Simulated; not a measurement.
Structure from Materials Project entry mp-1486 (possibly hypothetical), not relaxed further.

An input for ZnNi: DFT, r2SCAN, all-electron LAPW, scalar-relativistic.

```yaml
crystal:
  lattice:
    - [2.889128, 0.0, 0.0]
    - [0.0, 2.889128, 0.0]
    - [0.0, 0.0, 2.889128]
  atoms:
    - { symbol: Zn, position: [0.5, 0.5, 0.5] }
    - { symbol: Ni, position: [0.0, 0.0, 0.0] }
kpoints:
  mp_grid: { grid: [13, 13, 13] }
  band_path:
    path:
      - [0.0, 0.0, 0.0]
      - [0.0, 0.5, 0.0]
      - [0.5, 0.5, 0.0]
      - [0.0, 0.0, 0.0]
      - [0.5, 0.5, 0.5]
      - [0.0, 0.5, 0.0]
      - [0.5, 0.5, 0.5]
      - [0.5, 0.5, 0.0]
    npoints: 8
scf:
  occupations: { method: fermi_dirac, width: 0.08 }
hamiltonian:
  xc: r2scan
  pseudopotentials: { kind: all_electron, lapw: { basis_error: 0.001 } }
output:
  forces: true
  stress: true
  eigenvalues: true
  fatbands: true
  populations: true
  dos: { projected: true, de: 0.2, e_range: [-14, 8] }
```

Set-up and iterations as logged by the program (the results part is left out, to be predicted):

```
Zn: projections on atomic orbitals take those of the free atom 1s2 2s2 2p6 3s2 3p6 3d10 4s2, of charge +0.00 (hamiltonian.pseudopotentials.projection_atoms)
Ni: projections on atomic orbitals take those of the free atom 1s2 2s2 2p6 3s2 3p6 3d8 4s2, of charge +0.00 (hamiltonian.pseudopotentials.projection_atoms)
LAPW: plane waves up to 8.982 Å⁻¹, error target 1.0e-3 eV per atom; small_component_spin mean_spin; Ni in spheres of 1.249 Å, 18 of its electrons in bands, Dirac shells []; Zn in spheres of 1.253 Å, 20 of its electrons in bands, Dirac shells []
Engine: dft
Pseudopotentials: kind: all_electron
Pseudopotential: Zn, LAPW, valence charge 20, Koelling and Harmon's equation, gaussian nucleus
Pseudopotential: Ni, LAPW, valence charge 18, Koelling and Harmon's equation, gaussian nucleus
Functional definition: r2SCAN
  parameter k0 = 0.174
  parameter k1 = 0.065
  parameter a1 = 4.9479
  exchange = r2scan_x(k0 = k0, k1 = k1, a1 = a1)
  correlation = r2scan_c
Crystal: 2 atoms, lattice volume = 24.116 Å³
Basis set: ecut = 307.3926038406445 eV, 305 PW (Γ), exchange–correlation at level 3
Bands: 23, of which v1, the nominal top of the filled ones, is band 19 counted from 1 (18 counted from 0)
Symmetry: 48 space group operations
Space group: Pm-3m (ITA 221), of the structure as read, at distance tolerance 2.9e-5 Å
k-points: 84 of 2197
Non-local potential: Zn, projectors of the file, none
Non-local potential: Ni, projectors of the file, none
Initial density: superposition of atomic densities (chi_scale 0.1, normalization cell, long waves kept (reshape's long-wave potential 0.00 eV rms))
Initial wavefunctions: plane waves of lowest kinetic energy (no species holds an atomic orbital)
Functional: x = r2scan, c = r2scan; τ floored in thin density (d = 2e-4 eV/Å³)
iter 1 solved again at ethr=5.85e-3 eV; its pass at ethr=1.00e-1 eV (dr2=2.22e0 eV) is discarded
SCF iter   1: F=—  HF=-90272.881808 eV  |F-HF|=—  |Δ(HF+E_count)|=         —  Δρ=7.68e-2  dr2=2.22e0  dr2_τ=7.27e0  ethr=5.85e-3  ⟨swp⟩=2.0  Hψ=12310  notcnv=0
SCF iter   2: F=—  HF=-90276.888913 eV  |F-HF|=—  |Δ(HF+E_count)|=    4.01e0  Δρ=1.06e-1  dr2=3.25e0  dr2_τ=5.68e1  ethr=5.85e-3  ⟨swp⟩=3.0  Hψ=6363  notcnv=0  recentre
iter 3 solved again at ethr=5.26e-4 eV; its pass at ethr=5.85e-3 eV (dr2=2.00e-1 eV) is discarded
SCF iter   3: F=—  HF=-90271.468587 eV  |F-HF|=—  |Δ(HF+E_count)|=    5.42e0  Δρ=2.23e-2  dr2=2.00e-1  dr2_τ=1.87e-1  ethr=5.26e-4  ⟨swp⟩=2.0  Hψ=10027  notcnv=0
SCF iter   4: F=—  HF=-90271.408272 eV  |F-HF|=—  |Δ(HF+E_count)|=         —  Δρ=6.21e-3  dr2=9.22e-3  dr2_τ=8.22e-2  ethr=5.25e-4  ⟨swp⟩=2.0  Hψ=5845  notcnv=0
the basis was enlarged: its passes take 912.4 KiB over the memory plan, 1 of 1 planned eigensolver slots
SCF iter   5: F=—  HF=-90271.402415 eV  |F-HF|=—  |Δ(HF+E_count)|=   5.86e-3  Δρ=2.48e-3  dr2=8.32e-4  dr2_τ=5.60e-3  ethr=2.43e-5  ⟨swp⟩=2.0  Hψ=5538  notcnv=0
SCF iter   6: F=—  HF=-90271.402802 eV  |F-HF|=—  |Δ(HF+E_count)|=   3.86e-4  Δρ=5.77e-4  dr2=4.08e-5  dr2_τ=8.98e-4  ethr=2.19e-6  ⟨swp⟩=2.0  Hψ=5538  notcnv=0
SCF iter   7: F=—  HF=-90271.403041 eV  |F-HF|=—  |Δ(HF+E_count)|=   2.40e-4  Δρ=1.37e-4  dr2=4.93e-6  dr2_τ=2.61e-5  ethr=1.07e-7  ⟨swp⟩=3.0  Hψ=6144  notcnv=0
SCF iter   8: F=—  HF=-90271.403036 eV  |F-HF|=—  |Δ(HF+E_count)|=   5.53e-6  Δρ=3.28e-5  dr2=3.06e-7  dr2_τ=2.77e-8  ethr=1.30e-8  ⟨swp⟩=3.0  Hψ=5857  notcnv=0
SCF iter   9: F=-90271.403036 eV  HF=-90271.403036 eV  |F-HF|=6.47e-8  |Δ(HF+E_count)|=   1.44e-8  Δρ=7.66e-6  dr2=1.24e-8  dr2_τ=1.57e-8  ethr=8.05e-10  ⟨swp⟩=3.0  Hψ=5807  notcnv=0
```

Spin polarisation is left out, and whether a magnetic state lies lower isn't shown here.

(1) What pressure will this run report?

(2) Is there a band gap?

Answers

(1) -6.44 GPa (positive in compression).

(2) none: bands cross the Fermi level, a metal.

The run behind this (2 atoms in its input) took 32 s on one thread (processor not recorded). The program was a development build.
